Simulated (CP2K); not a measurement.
CoO under changes of volume

One of the cells (9.684 Å³/atom); the others are scaled copies at fixed shape and fractional positions:

```xyz
2
Lattice="3.0144 0.0000 0.0000 1.5072 2.6105 0.0000 1.5072 0.8702 2.4612" Properties=species:S:1:pos:R:3 pbc="T T T"
Co    0.0000    0.0000    0.0000
O     3.0144    1.7404    1.2306
```

```yaml
Program: CP2K 2026.2
Functional: PBEsol
Potentials_or_basis: POTENTIAL_UZH Co GTH-PBE-q17, O GTH-PBE-q6; TZVP-MOLOPT-PBE-GTH basis
Density_cutoff: 11565 eV
k_mesh: 11 × 11 × 11
Occupations: fermi-dirac, width 0.05 eV
Spin: collinear spin, ferromagnetic start
Starting_moments: "[2.0, 0.0] μB"
```

| volume (Å³/atom) | energy over the lowest point (meV/atom) | pressure (GPa) | moment (μB per cell) |
| --- | --- | --- | --- |
| 9.103 | ? | ? | ? |
| 9.297 | 0.00 | -1.5 | 2.99 |
| 9.490 | 4.34 | -5.5 | 2.99 |
| 9.684 | 13.35 | -9.1 | 3.00 |
| 9.878 | 26.54 | -12.3 | 3.00 |
| 10.071 | 43.43 | -15.2 | 3.00 |
| 10.265 | 63.62 | -17.8 | 3.00 |

Question: What does the run at 9.103 Å³/atom give?

Answer: Energy over the lowest point 0.82 meV/atom; pressure 2.9 GPa; moment 2.96 μB per cell.

Worked out: A Birch-Murnaghan fit of order 3 (a polynomial in V^(-2/3)) to the other rows has its minimum at 9.23 Å³/atom, just outside them, with B0 = V·E''(V) = 216 GPa and B' = 4.6. It gives 0.93 meV/atom at 9.103 Å³/atom, against the run's 0.82, and -dE/dV = 3.1 GPa, against 2.9. A straight line through the other rows of the moment, of slope 0.0118 μB per Å³/atom, extrapolates to 2.99 μB, against the run's 2.96.

Energies are extrapolated to zero smearing.

Caveats: the potentials were made for another functional, which shifts forces and pressure; the basis of atomic orbitals isn't converged, which shifts pressures, moduli and gaps; a cell with one magnetic atom can't hold antiferromagnetic order, which such compounds often take.

Run times: 7 timed runs behind this (PBEsol single point; inputs of 2 atoms) took 2.6 to 4.6 min of wall time each (median 3.6 min), on 2 threads of Arm Neoverse V1. Launch command: `OMP_NUM_THREADS=2 cp2k.psmp -i coo_eos.inp -o coo_eos.out`. The hosts were shared with other jobs.
